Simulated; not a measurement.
Starting structure of a cell relaxation (symmetry kept):

```yaml
crystal:
  lattice:
    - [3.48580, 0.00000, 0.00000]
    - [0.00000, 3.48580, 0.00000]
    - [0.00000, 0.00000, 10.84329]
  atoms:
    - { symbol: Ge, position: [0.00000, 0.00000, 0.50000] }
    - { symbol: Ge, position: [0.50000, 0.50000, 0.00000] }
    - { symbol: S, position: [0.00000, 0.50000, 0.86866] }
    - { symbol: S, position: [0.00000, 0.50000, 0.36866] }
    - { symbol: S, position: [0.50000, 0.00000, 0.63134] }
    - { symbol: S, position: [0.50000, 0.00000, 0.13134] }
```

These are results of DFT PBE, scalar-relativistic, plane waves, PAW, not measurements.

Cutoff 420 eV; k points 8×8×4 on the computed 6-atom cell (Γ-centred); Gaussian smearing, width 0.02 eV; no spin polarisation.

Q: What does it relax to?

A: The volume increases by 4.65 Å³/atom to 26.61 Å³/atom, and the energy falls by 20.7 meV/atom. Final structure:
```yaml
crystal:
  lattice:
    - [3.51587, 0.00000, 0.00000]
    - [0.00000, 3.51587, 0.00000]
    - [0.00000, 0.00000, 12.91763]
  atoms:
    - { symbol: Ge, position: [0.00000, 0.00000, 0.50000] }
    - { symbol: Ge, position: [0.50000, 0.50000, 0.00000] }
    - { symbol: S, position: [0.00000, 0.50000, 0.88981] }
    - { symbol: S, position: [0.00000, 0.50000, 0.38981] }
    - { symbol: S, position: [0.50000, 0.00000, 0.61019] }
    - { symbol: S, position: [0.50000, 0.00000, 0.11019] }
```

The cell holds layers, and where no dispersion correction was added their binding is poorly described.

This form isn't the usual stable structure of the compound.

Cost: 1 run of about 3.4 core-minutes, on Intel Xeon Platinum 8259CL (Skylake/Cascade Lake) (shared hosts).